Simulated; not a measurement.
**V2O3: a series of runs**

A sequence of runs on V2O3, in the order made. Open shells can settle in several states, so each run is read by itself.

Method: DFT, PBE, plane-wave PAW, default files, scalar-relativistic, frozen cores.

## (1) The starting structure

It takes space group R-3c (No. 167, trigonal). The conventional cell has a = 4.942 Å, b = 4.942 Å, c = 13.990 Å, α = 90.00°, β = 90.00°, γ = 120.00°. V (site symmetry 3) has 6 O at 1.97 to 2.04 Å as nearest neighbours. O (site symmetry 2) has 4 V at 1.97 to 2.04 Å as nearest neighbours.

Coordinates:

```
CELL_PARAMETERS angstrom
2.47091 1.42658 4.66343
-2.47091 1.42658 4.66343
0.00000 -2.85316 4.66343
ATOMIC_POSITIONS crystal
V 0.35000 0.35000 0.35000
V 0.15000 0.15000 0.15000
V 0.65000 0.65000 0.65000
V 0.85000 0.85000 0.85000
O 0.95000 0.25000 0.55000
O 0.55000 0.95000 0.25000
O 0.25000 0.55000 0.95000
O 0.05000 0.75000 0.45000
O 0.45000 0.05000 0.75000
O 0.75000 0.45000 0.05000
```

## (2) A run

The input, input.yaml:

```yaml
crystal:
  lattice:
    - [2.4709073542, 1.4265790261, 4.6634305105]
    - [-2.4709073542, 1.4265790261, 4.6634305105]
    - [0.0, -2.8531580522, 4.6634305105]
  atoms:
    - { symbol: V, position: [0.35, 0.35, 0.35], spin: 2.0 }
    - { symbol: V, position: [0.15, 0.15, 0.15], spin: 2.0 }
    - { symbol: V, position: [0.65, 0.65, 0.65], spin: 2.0 }
    - { symbol: V, position: [0.85, 0.85, 0.85], spin: 2.0 }
    - { symbol: O, position: [0.95, 0.25, 0.55] }
    - { symbol: O, position: [0.55, 0.95, 0.25] }
    - { symbol: O, position: [0.25, 0.55, 0.95] }
    - { symbol: O, position: [0.05, 0.75, 0.45] }
    - { symbol: O, position: [0.45, 0.05, 0.75] }
    - { symbol: O, position: [0.75, 0.45, 0.05] }
magnetization:
  spin_polarized: true
kpoints:
  mp_grid: { grid: [7, 7, 7] }
scf:
  occupations: { method: fermi_dirac, width: 0.02 }
hamiltonian:
  xc: pbe
  pseudopotentials: { kind: paw, frozen_core: stored }
output:
  forces: true
  stress: true
  populations: true
  efg: { quadrupole_moments_barn: { V: -0.052, O: -0.02558 } }
  write_density: true
  write_potential: true
  elf: true
  volumetric_format: npy
```

Run with:

```sh
dft run input.yaml --threads 4 --pin off --max-ram 8192MiB --backend cpu --events-out ev --progress --plain --runs-dir out
```

The program printed:

```text
Warning: RAYON_NUM_THREADS=4 ignored (pool sized by the plan → 4); use --threads N
Engine: dft, x86_64-unknown-linux-gnu
Pseudopotentials: kind: paw
Pseudopotential: V, paw, valence charge 13, recommended cutoff 420 eV (normal), V.paw
Pseudopotential: O, paw, valence charge 6, recommended cutoff 420 eV (normal), O.paw
Functional definition: PBE
  parameter kappa = 0.804
  parameter beta = 0.06672455060314922
  exchange = pbe_x(kappa = kappa, mu = beta*pi^2/3)
  correlation = pbe_c(beta = beta)
Crystal: 10 atoms, lattice volume = 98.630 Å³
Basis set: ecut = 420 eV, 1899 PW (Γ), exchange–correlation on 80×80×80 points (8 copies of the dense FFT grid, shifted against one another)
Bands: 58, of which v1, the nominal top of the filled ones, is band 44 counted from 1 (43 counted from 0)
Symmetry: 12 space group operations
Space group: R-3c (ITA 167), of the structure as read, at distance tolerance 4.6e-5 Å
Magnetic group: BNS 167.103 (UNI 1333), of the structure as read, at distance tolerance 4.6e-5 Å
k-points: 44 of 343
Non-local potential: V, projectors of the file, l = 0: 3, l = 1: 2, l = 2: 3, l = 3: 1
Non-local potential: O, projectors of the file, l = 0: 2, l = 1: 2, l = 2: 1
PAW form: soft (Blöchl's): semilocal exchange-correlation on the pseudo side does not see the compensation charge
PAW one-centre angular grid: V, 590 points (default); XC on 64 Gauss nodes
PAW one-centre angular grid: O, 110 points (default); XC on 64 Gauss nodes
Initial density: superposition of atomic densities (chi_scale 0.1, normalization cell, long waves kept (reshape's long-wave potential 0.00 eV rms))
Starting moments: Σ|m| = 8 μB on 4 of 10 sites
Initial wavefunctions: pseudopotential atomic-orbital guess
Functional: x = pbe(κ = 0.804, μ = 0.2195149727645171), c = pbe(β = 0.06672455060314922)
SCF iter   1: F=—  HF=-15060.134293 eV  |F-HF|=—  |Δ(HF+E_count)|=         —  Δρ=5.11e-2 (↑5.11e-2 ↓2.66e-2)  dr2=3.75e0  dr2_m=5.20e-1  M=7.993 μB ∫|m|=8.356 μB  β_m=0.30  ethr=3.10e-3  ⟨swp⟩=5.9  Hψ=16151  notcnv=0
Mixer restart at iter 1: flushing history
preconditioner: auto → Kerker (q_TF=auto, 2.677 Å⁻¹)  [metal: Δε(μ)=0.006 eV  Ē_g=10.084 eV  σ=0.020 eV  W_gap=0.07  n_scr=26 (ndim 8)  ℏωp=28.0 eV  f_vac=0.000  D(μ)=11.85/eV (n_scr^D=174)]
spin=Collinear: Kerker preconditioning applied to the charge; magnetization (m = ρ↑ − ρ↓) channel mixes plain (no charge-response kernel on spin).
SCF iter   2: F=—  HF=-15060.896120 eV  |F-HF|=—  |Δ(HF+E_count)|=   7.62e-1  Δρ=3.58e-2 (↑3.58e-2 ↓2.06e-2)  dr2=2.24e0  dr2_m=2.49e-1  M=7.996 μB ∫|m|=8.335 μB  β_m=0.65  ethr=3.10e-3  ⟨swp⟩=2.0  Hψ=6703  notcnv=0  defer=339
SCF iter   3: F=—  HF=-15061.506514 eV  |F-HF|=—  |Δ(HF+E_count)|=   6.10e-1  Δρ=6.46e-3 (↑6.46e-3 ↓6.29e-3)  dr2=2.45e-1  dr2_m=4.11e-3  M=8.000 μB ∫|m|=8.293 μB  β_m=0.82  ethr=2.55e-3  ⟨swp⟩=3.4  Hψ=9828  notcnv=0  defer=339
SCF iter   4: F=—  HF=-15061.469354 eV  |F-HF|=—  |Δ(HF+E_count)|=   3.72e-2  Δρ=4.44e-3 (↑4.44e-3 ↓2.55e-3)  dr2=4.60e-2  dr2_m=1.69e-3  M=8.000 μB ∫|m|=8.251 μB  β_m=0.91  ethr=2.79e-4  ⟨swp⟩=2.6  Hψ=9028  notcnv=0  defer=341
SCF iter   5: F=—  HF=-15061.485329 eV  |F-HF|=—  |Δ(HF+E_count)|=   1.60e-2  Δρ=2.89e-3 (↑2.89e-3 ↓2.16e-3)  dr2=1.78e-2  dr2_m=4.01e-4  M=8.000 μB ∫|m|=8.260 μB  β_m=0.78  ethr=5.22e-5  ⟨swp⟩=2.8  Hψ=10282  notcnv=0  defer=341
SCF iter   6: F=—  HF=-15061.486475 eV  |F-HF|=—  |Δ(HF+E_count)|=   1.15e-3  Δρ=6.99e-4 (↑6.99e-4 ↓5.43e-4)  dr2=1.60e-3  dr2_m=7.79e-5  M=8.000 μB ∫|m|=8.253 μB  β_m=0.89  ethr=2.02e-5  ⟨swp⟩=2.0  Hψ=8323  notcnv=0  defer=341
SCF iter   7: F=—  HF=-15061.487795 eV  |F-HF|=—  |Δ(HF+E_count)|=   1.32e-3  Δρ=2.91e-4 (↑2.91e-4 ↓1.95e-4)  dr2=1.92e-4  dr2_m=1.04e-5  M=8.000 μB ∫|m|=8.254 μB  β_m=0.95  ethr=1.82e-6  ⟨swp⟩=2.0  Hψ=8059  notcnv=0  defer=340
SCF iter   8: F=—  HF=-15061.487938 eV  |F-HF|=—  |Δ(HF+E_count)|=   1.44e-4  Δρ=8.68e-5 (↑8.68e-5 ↓5.81e-5)  dr2=1.42e-5  dr2_m=5.22e-7  M=8.000 μB ∫|m|=8.254 μB  β_m=0.97  ethr=2.19e-7  ⟨swp⟩=2.1  Hψ=7708  notcnv=0  defer=340
SCF iter   9: F=—  HF=-15061.487947 eV  |F-HF|=—  |Δ(HF+E_count)|=   9.06e-6  Δρ=1.52e-5 (↑1.52e-5 ↓1.19e-5)  dr2=4.42e-7  dr2_m=2.11e-8  M=8.000 μB ∫|m|=8.254 μB  β_m=0.99  ethr=1.61e-8  ⟨swp⟩=2.3  Hψ=7817  notcnv=0  defer=340
SCF iter  10: F=—  HF=-15061.487948 eV  |F-HF|=—  |Δ(HF+E_count)|=   6.47e-7  Δρ=4.09e-6 (↑4.09e-6 ↓3.34e-6)  dr2=3.93e-8  dr2_m=1.22e-9  M=8.000 μB ∫|m|=8.254 μB  β_m=0.99  ethr=5.02e-10  ⟨swp⟩=2.0  Hψ=8597  notcnv=0  defer=340
SCF iter  11: F=-15061.487948 eV  HF=-15061.487948 eV  |F-HF|=1.78e-9  |Δ(HF+E_count)|=   2.52e-8  Δρ=1.34e-6 (↑1.34e-6 ↓1.10e-6)  dr2=4.70e-9  dr2_m=7.51e-11  M=8.000 μB ∫|m|=8.254 μB  ethr=4.47e-11  ⟨swp⟩=10.7  Hψ=30253  notcnv=0
SCF 1 converged in 11 iterations: F = -15061.487948 eV  dr2 = 4.70e-9
WARN: an SCF from antiferromagnetic starting moments (-2.00, 2.00, -2.00, 2.00, 0.00, 0.00, 0.00, 0.00, 0.00, 0.00 Bohr magnetons, atom by atom) was not made, by what the run has read of turns of its moments that order reads lower: the deck asks for what bars it, or types moments that do (magnetization.spin_polarized, in the input reference, names some of the keys), or the run goes by scf.lower_state_search: light, the default, which as a rule tries one only behind a close that has lost an order of both signs, or on which an open d or half-filled 4f shell of a PAW file has lost a moment that was set nearer to Hund's than to what is left; or, under a Hubbard U, one that names an f shell that the input leaves bare beside given moments, or a larger moment for a shell of low spin that is given one. standard, with a start from the atoms, tries one behind each close (in a relaxation, ahead of its steps or at their end). To set out from that order, type those moments (crystal.atoms[].spin; where shells were raised to Hund's moment, beside crystal.symmetry.detect: false) under scf.lower_state_search: light. The bands of the close that named these starting moments, or of the one ahead of a search that led to it (under cold or Methfessel-Paxton smearing those of the Gaussian ahead of it) read a cost of -28.34 meV for the turn to them, carried on from a small turn (-28.34 by the pairs of d shells alone)
SCF converged after 11 iterations
Magnetization: 7.9998 μB (47.9999 up, 40.0001 down)
Absolute magnetization: 8.2551 μB (∫|ρ↑−ρ↓|, with the PAW one-centre terms)
Spin contamination: 0.0499 ħ² per cell (⟨S²⟩ above its minimum at these occupations)
Per-site moments (μB) at R_I (Å): [(1.506757370662845, 0.8127288917689208), (1.5067573706628459, 0.8127288917689209), (1.5067573706628454, 0.8127288917689208), (1.5067573706628452, 0.8127288917689208), (-0.009598417926371075, 0.8127288917689209), (-0.009598417926371058, 0.8127288917689208), (-0.009598417926370976, 0.8127288917689208), (-0.00959841792637088, 0.8127288917689209), (-0.009598417926370605, 0.8127288917689208), (-0.009598417926370978, 0.8127288917689209)]
Free energy (F): -15061.487948 eV
Harris-Foulkes:  -15061.487948 eV  (|F-HF|=1.78e-9)
Internal energy: -15061.475049 eV  (E = F + TS)
E sigma→0 (E₀):  -15061.481499 eV
Entropy (-TS):   -0.012899 eV (-1.290 meV/atom)
Fermi energy:    13.537324 eV
--- Per-component energies (eV) ---
  E_band       = -713.065370
  E_kinetic    = 2399.534792
  E_local      = -6112.787898  (includes V_loc(G=0)·N_el)
  E_nonlocal   = 110.474725
  E_hartree    = 2561.440460
  E_xc         = -963.832253
  E_vxc        = -1225.690785  (∫ρ·V_xc dr)
  E_paw        = -5402.885194  (= ΣΔE_a)
  E_vpaw       = -1007.490994  (= ΣTr[D̂ρ^β])
  E_aug_tail   = 0.016092  (compensation charges beyond the density's cutoff)
  E_ewald      = -7653.435774
  E_smearing   = -0.012899  (= −TS)
  E_closure    = -0.000000  (closes the sum)
  Σ components = -15061.487948   (vs F -15061.487948, Δ=0.00e0)
--- Forces (eV/Å), atoms counted from 1 ---
  atom   1  V     -0.00000000    -0.00000000    -0.06419598
  atom   2  V     -0.00000000     0.00000000     0.06419598
  atom   3  V      0.00000000     0.00000000     0.06419598
  atom   4  V      0.00000000    -0.00000000    -0.06419598
  atom   5  O     -0.46447043    -0.80448638     0.00000000
  atom   6  O      0.92894086     0.00000000     0.00000000
  atom   7  O     -0.46447043     0.80448638    -0.00000000
  atom   8  O      0.46447043     0.80448638    -0.00000000
  atom   9  O     -0.92894086     0.00000000     0.00000000
  atom  10  O      0.46447043    -0.80448638     0.00000000
  max |Σ_I F_I| component: 1.11e-16 eV/Å
--- Stress (GPa, compression-positive) ---
        8.307637       0.000000       0.000000
        0.000000       8.307637      -0.000000
        0.000000      -0.000000       7.614670
  P = ⅓ Tr σ = 8.0766 GPa (80.766 kbar)
--- PAW observables at the nuclei: V_zz in 10²¹ V/m², potentials from the cell's mean, atoms counted from 1 ---
  atom   1  V  V_zz =    +1.870234   η = 0.0000   by run symmetry: allowed   C_q = -2.3515 MHz
            electrostatic potential = -2693.454712 V   contact ρ = 66000.289076 e/Å³   contact ρ_s (e/Å³): all electrons -1.373504, valence +1.772969
  atom   2  V  V_zz =    +1.870234   η = 0.0000   by run symmetry: allowed   C_q = -2.3515 MHz
            electrostatic potential = -2693.454712 V   contact ρ = 66000.289076 e/Å³   contact ρ_s (e/Å³): all electrons -1.373504, valence +1.772969
  atom   3  V  V_zz =    +1.870234   η = 0.0000   by run symmetry: allowed   C_q = -2.3515 MHz
            electrostatic potential = -2693.454712 V   contact ρ = 66000.289076 e/Å³   contact ρ_s (e/Å³): all electrons -1.373504, valence +1.772969
  atom   4  V  V_zz =    +1.870234   η = 0.0000   by run symmetry: allowed   C_q = -2.3515 MHz
            electrostatic potential = -2693.454712 V   contact ρ = 66000.289076 e/Å³   contact ρ_s (e/Å³): all electrons -1.373504, valence +1.772969
  atom   5  O  V_zz =    -3.076786   η = 0.3098   by run symmetry: allowed   C_q = +1.9031 MHz
            electrostatic potential = -626.360282 V   contact ρ = 2156.590749 e/Å³   contact ρ_s (e/Å³): all electrons -0.031027, valence -0.061959
  atom   6  O  V_zz =    -3.076786   η = 0.3098   by run symmetry: allowed   C_q = +1.9031 MHz
            electrostatic potential = -626.360282 V   contact ρ = 2156.590749 e/Å³   contact ρ_s (e/Å³): all electrons -0.031027, valence -0.061959
  atom   7  O  V_zz =    -3.076786   η = 0.3098   by run symmetry: allowed   C_q = +1.9031 MHz
            electrostatic potential = -626.360282 V   contact ρ = 2156.590749 e/Å³   contact ρ_s (e/Å³): all electrons -0.031027, valence -0.061959
  atom   8  O  V_zz =    -3.076786   η = 0.3098   by run symmetry: allowed   C_q = +1.9031 MHz
            electrostatic potential = -626.360282 V   contact ρ = 2156.590749 e/Å³   contact ρ_s (e/Å³): all electrons -0.031027, valence -0.061959
  atom   9  O  V_zz =    -3.076786   η = 0.3098   by run symmetry: allowed   C_q = +1.9031 MHz
            electrostatic potential = -626.360282 V   contact ρ = 2156.590749 e/Å³   contact ρ_s (e/Å³): all electrons -0.031027, valence -0.061959
  atom  10  O  V_zz =    -3.076786   η = 0.3098   by run symmetry: allowed   C_q = +1.9031 MHz
            electrostatic potential = -626.360282 V   contact ρ = 2156.590749 e/Å³   contact ρ_s (e/Å³): all electrons -0.031027, valence -0.061959
--- Band table (eV; the first three rows and the last of 88) ---
  k-point 0 ↑: bands = ["-52.3692", "-52.3401", "-52.3252", "-52.3038", "-26.4330", "-26.3329", "-26.3158", "-26.3158", "-26.2733", "-26.2733", "-26.1726", "-26.1575", "-26.1282", "-26.1282", "-26.0996", "-26.0996", "-7.5670", "-6.1145", "-6.1145", "-6.0016", "-5.8095", "-5.8095", "5.1626", "6.0015", "6.0015", "6.1811", "6.3507", "6.3507", "7.0832", "7.1704", "7.1704", "7.3953", "7.3953", "8.1876", "8.9262", "8.9262", "8.9749", "9.5672", "9.8966", "9.8966", "12.2352", "12.4307", "12.4307", "12.8565", "12.8565", "13.0466", "13.0466", "13.3646", "13.9005", "13.9005", "14.0340", "14.0658", "15.3996", "15.3996", "15.5136", "15.5136", "16.8923", "16.8923"]
  k-point 1 ↑: bands = ["-52.3669", "-52.3391", "-52.3266", "-52.3057", "-26.4296", "-26.3367", "-26.3154", "-26.3119", "-26.2787", "-26.2650", "-26.1734", "-26.1661", "-26.1233", "-26.1196", "-26.1136", "-26.0976", "-7.4783", "-6.1169", "-6.1109", "-6.0306", "-5.8642", "-5.8347", "5.2419", "6.0099", "6.0434", "6.0606", "6.2693", "6.4306", "7.0375", "7.2080", "7.2710", "7.3964", "7.4706", "8.4550", "8.6338", "8.9101", "9.1353", "9.4619", "9.6011", "9.8078", "12.1719", "12.3242", "12.5449", "12.8910", "12.9787", "13.0389", "13.1252", "13.4298", "13.7379", "13.8423", "13.9885", "14.0951", "15.4405", "15.4835", "15.5627", "15.5998", "16.8062", "16.8082"]
  k-point 2 ↑: bands = ["-52.3606", "-52.3379", "-52.3289", "-52.3109", "-26.4170", "-26.3485", "-26.3160", "-26.3029", "-26.2889", "-26.2452", "-26.1742", "-26.1738", "-26.1448", "-26.1154", "-26.1115", "-26.0943", "-7.2310", "-6.1999", "-6.0993", "-6.0854", "-5.9643", "-5.8993", "5.3975", "6.0122", "6.0287", "6.1339", "6.1674", "6.4609", "7.0683", "7.2172", "7.3013", "7.5791", "7.7936", "8.2913", "8.5501", "8.8097", "9.0967", "9.1481", "9.5177", "9.5187", "12.0692", "12.1216", "12.7672", "13.0001", "13.0645", "13.2043", "13.3108", "13.5211", "13.5794", "13.7119", "13.8608", "14.0122", "15.5137", "15.6351", "15.7107", "15.9178", "16.4544", "16.5623"]
  k-point 43 ↓: bands = ["-50.4384", "-50.4364", "-50.3965", "-50.3950", "-24.6064", "-24.5979", "-24.4120", "-24.4093", "-24.3930", "-24.3845", "-24.3458", "-24.3316", "-24.1765", "-24.1688", "-24.1553", "-24.1436", "-6.7904", "-6.6908", "-6.0205", "-5.9724", "-5.9230", "-5.8890", "6.1584", "6.2062", "6.5957", "6.7160", "6.8961", "7.0649", "7.0791", "7.2459", "7.4204", "7.4430", "7.8322", "7.9551", "8.9584", "9.0989", "9.2447", "9.3251", "9.3566", "9.5385", "14.6731", "14.7499", "14.8643", "14.9048", "14.9451", "15.1076", "15.2855", "15.2910", "15.4030", "15.4471", "15.6024", "15.6433", "16.8548", "16.9337", "17.1437", "17.2075", "17.2134", "17.3440"]
--- Löwdin populations: 10 sites ---
  site symbol       q [e]    m [muB]
     0      V     11.7990     2.0136
     1      V     11.7990     2.0136
     2      V     11.7990     2.0136
     3      V     11.7990     2.0136
     4      O      6.7476    -0.0192
     5      O      6.7476    -0.0192
     6      O      6.7476    -0.0192
     7      O      6.7476    -0.0192
     8      O      6.7476    -0.0192
     9      O      6.7476    -0.0192
  spilling = 0.003619 (of n_electrons = 88.000000)
```

Caution: the run may have ended on a state that is not the lowest.

Run time: 8.6 s. Hardware: 4 threads of Intel Xeon 6975P-C (Granite Rapids), shared host; peak memory 0.81 GiB.

The maps below are laid out on this run's own conventional cell (a, b, c = 4.942, 4.942, 13.990 Å).

Density in a lattice plane of the grid's cell (edges 4.94 and 13.99 Å, at 0.000 of the third edge), which holds V and O.

Values in e/Å³, 12 rows by 6 columns:
```
 0.41  0.60  6.97  0.91  0.08  0.16
13.47  0.90  0.18  0.12  0.18  0.79
 0.20  0.20  0.08  0.34  6.96  1.66
13.47  0.90  0.18  0.12  0.18  0.79
 0.41  0.60  6.97  0.91  0.08  0.16
 0.02  0.05  0.18  0.20  0.18  0.05
 0.41  0.16  0.08  0.91  6.97  0.60
13.47  0.79  0.18  0.12  0.18  0.90
 0.20  1.66  6.96  0.34  0.08  0.20
13.47  0.79  0.18  0.12  0.18  0.90
 0.41  0.16  0.08  0.91  6.97  0.60
 0.02  0.05  0.18  0.20  0.18  0.05
```
Columns run along the first of these edges and rows up along the second, over one cell in 6 and 12 even steps from the bottom left corner. Atoms in the plane (fractional): V at (0.00, 0.35), V at (1.00, 0.15), V at (0.00, 0.65), V at (1.00, 0.85), O at (0.30, 0.25), O at (0.70, 0.75).

ELF in the same plane.

Values, 12 rows by 6 columns:
```
0.19 0.53 0.40 0.77 0.04 0.08
0.72 0.36 0.24 0.06 0.23 0.20
0.10 0.08 0.04 0.53 0.40 0.79
0.72 0.36 0.24 0.06 0.23 0.20
0.19 0.53 0.40 0.77 0.04 0.08
0.01 0.03 0.24 0.11 0.24 0.03
0.19 0.08 0.04 0.77 0.40 0.53
0.72 0.20 0.23 0.06 0.24 0.36
0.10 0.79 0.40 0.53 0.04 0.08
0.72 0.20 0.23 0.06 0.24 0.36
0.19 0.08 0.04 0.77 0.40 0.53
0.01 0.03 0.24 0.11 0.24 0.03
```
Columns run along the first of these edges and rows up along the second, over one cell in 6 and 12 even steps from the bottom left corner. Atoms in the plane (fractional): V at (0.00, 0.35), V at (1.00, 0.15), V at (0.00, 0.65), V at (1.00, 0.85), O at (0.30, 0.25), O at (0.70, 0.75).

Both are smooth fields of the valence electrons: close to the nuclei they are not physical.

Spin density (up less down) in a lattice plane of the grid's cell (edges 4.94 and 13.99 Å, at 0.000 of the third edge), which holds V and O.

Values in e/Å³, 12 rows by 6 columns:
```
 0.14  0.03 -0.05 -0.01  0.01  0.05
 1.93  0.31  0.01  0.01  0.01  0.08
 0.04  0.00  0.01  0.01 -0.06 -0.01
 1.93  0.31  0.01  0.01  0.01  0.08
 0.14  0.03 -0.05 -0.01  0.01  0.05
 0.00  0.00  0.01  0.04  0.01  0.00
 0.14  0.05  0.01 -0.01 -0.05  0.03
 1.93  0.08  0.01  0.01  0.01  0.31
 0.04 -0.01 -0.06  0.01  0.01  0.00
 1.93  0.08  0.01  0.01  0.01  0.31
 0.14  0.05  0.01 -0.01 -0.05  0.03
 0.00  0.00  0.01  0.04  0.01  0.00
```
Columns run along the first of these edges and rows up along the second, over one cell in 6 and 12 even steps from the bottom left corner. Atoms in the plane (fractional): V at (0.00, 0.35), V at (1.00, 0.15), V at (0.00, 0.65), V at (1.00, 0.85), O at (0.30, 0.25), O at (0.70, 0.75).

Outside the cores ELF peaks at 0.84 beside O, off the lines to its neighbours, 0.7 Å from O; 0.84 in the shell around O, 0.6 Å from O.

[end of part 1 of 3]
